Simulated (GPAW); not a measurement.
Input of a GPAW 26.7.0 run:

The input run.py:

```python
from ase.filters import FrechetCellFilter
from ase.io import read, write
from ase.optimize import BFGS
from gpaw import GPAW, PW, setup_paths

setup_paths.insert(0, '.')

atoms = read('POSCAR')

calc = GPAW(mode=PW(600),
            xc='PBEsol',
            kpts={'size': (8, 8, 5), 'gamma': True},
            occupations={'name': 'fermi-dirac', 'width': 0.05},
            nbands=28,
            convergence={'density': 1e-05, 'forces': 0.0001},
            maxiter=150,
            txt='gpaw.txt')
atoms.calc = calc
opt = BFGS(FrechetCellFilter(atoms), trajectory='relax.traj', logfile='-')
done = opt.run(fmax=0.02, steps=60)
calc.write('gs.gpw')
write('result.traj', atoms)
print('Converged:', done)
print('Cell:', atoms.cell.cellpar().round(4))
print('Volume:', round(atoms.get_volume(), 4))
print(atoms.get_scaled_positions().round(5))
```

Contents of POSCAR:

```
Ir
1.0
    2.7513778946      0.0000000000      0.0000000000
   -1.3756889473      2.3827631521      0.0000000000
    0.0000000000      0.0000000000      4.4622900000
Ir
2
Direct
    0.3333333333      0.6666666667      0.2500000000
    0.6666666667      0.3333333333      0.7500000000
```

Potentials or basis: PAW data sets generated in the run's folder for this functional, pw.

Run with:

```bash
$ gpaw-setup -f PBEsol Ir
$ OMP_NUM_THREADS=1 python run.py
```

Problem. Predict the space group after relaxing (to 0.05 Å).

Solution. P6_3/mmc (No. 194).

Problem. Predict the relaxed cell.

Solution. a = 2.722 Å, b = 2.722 Å, c = 4.396 Å, α = 90.00°, β = 90.00°, γ = 120.00°.

Final structure:
```xyz
2
Lattice="2.7221 0.0000 0.0000 -1.3610 2.3574 0.0000 0.0000 0.0000 4.3963" Properties=species:S:1:pos:R:3 pbc="T T T"
Ir    0.0000    1.5716    1.0991
Ir    1.3610    0.7858    3.2972
```

Caveat: the real-space grid changes only in steps as the cell moves. Spin-orbit coupling is left out, which matters for the levels of Ir.

The PBEsol cell relaxation behind this (2 atoms in its input) took 70 s of wall time on one thread of Arm Neoverse V2. The host was shared with other jobs, which can slow a run.
